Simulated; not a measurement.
# What moves the field gradients of ZrO₂?

Cell of run 1: a structure deposited in the COD, taken as it stands.

Space group P2_1/c (No. 14); a = 5.2100, b = 5.2600, c = 5.3700 Å, β = 99.47°.

```csv
site,Wyckoff,site symmetry,x,y,z
Zr1,2a,-1,0.0000,0.0000,0.0000
Zr3,2d,-1,0.5000,0.5000,0.0000
O5,4e,1,0.8000,0.7800,0.2100
O9,4e,1,0.7120,0.2500,0.2100
```

One atom of each set is listed.

Relaxed positions (PBE, cell held):

Zr1 (0.0000, 0.0000, 0.0000)
Zr3 (0.5000, 0.5000, 0.0000)
O5 (0.7809, 0.7488, 0.2206)
O9 (0.7191, 0.2511, 0.2791)

All runs are DFT with the program (plane waves and PAW, scalar-relativistic unless spin–orbit coupling is named, Γ-centred meshes, Fermi–Dirac smearing where given) in this cell.

Run 1: PBE, gradients read without the response of the cores, atoms as given; 420 eV, 5×5×5 k-points, smearing 0.02 eV.
Run 2: PBE, gradients read without the response of the cores, atoms relaxed; 420 eV, 5×5×5 k-points, smearing 0.02 eV.
Run 3: r2SCAN, gradients read without the response of the cores, at the relaxed atoms; 500 eV, 5×5×5 k-points, smearing 0.02 eV.

**Question.** What does each run give, and what moves the gradients most?

**Answer.** 

| run | Zr1 V_zz (η) | Zr3 V_zz (η) | O5 V_zz (η) | O9 V_zz (η) |
| --- | --- | --- | --- | --- |
| 1 | -24.0 (0.40) | -36.7 (0.38) | 0.91 (0.97) | -4.70 (0.14) |
| 2 | 14.34 (0.19) | 14.40 (0.19) | -1.06 (0.41) | -1.07 (0.39) |
| 3 | 14.58 (0.19) | 14.63 (0.20) | -1.07 (0.47) | -1.07 (0.44) |

V_zz in 10²¹ V/m². Against run 1, the gradient tensors on these sites move by at most 31.60 in run 2 (Zr3), 31.54 in run 3 (Zr3). Taken one at a time, the positions of the atoms (as given or relaxed) move the tensors on these sites by up to 31.60 (largest principal value of the change, on Zr3), the functional (r2SCAN with its higher cutoff) by 0.25 (Zr3). On some sites the largest principal value moves to another axis from run to run, and the sign of V_zz can flip with it. On O9 V_xx and V_yy change places between runs (or their axes turn by over 50°), so η hides a larger change.

Without spin–orbit coupling (the program notes it for Zr) the gradients can shift by some per cent, and by up to a factor of two, as the program warns. In run 1 the atoms aren't at the calculated equilibrium (largest force 2.8 eV/Å). The cell isn't the equilibrium one in runs 1, 2, 3 (calculated pressure -2, -8, -12 GPa, with larger principal stresses), and the entry's cell may itself be off.

Timing: 3 timed runs behind this (inputs of 12 atoms) took 8 to 29 s of wall time each, on one thread of AMD EPYC 9R45 (Zen 5). Launch command: `dft run input.yaml --threads 1 --pin off --max-ram 3072MiB --backend cpu --events-out ev --progress --plain --runs-dir out`. The hosts were shared, and the program was a development build.
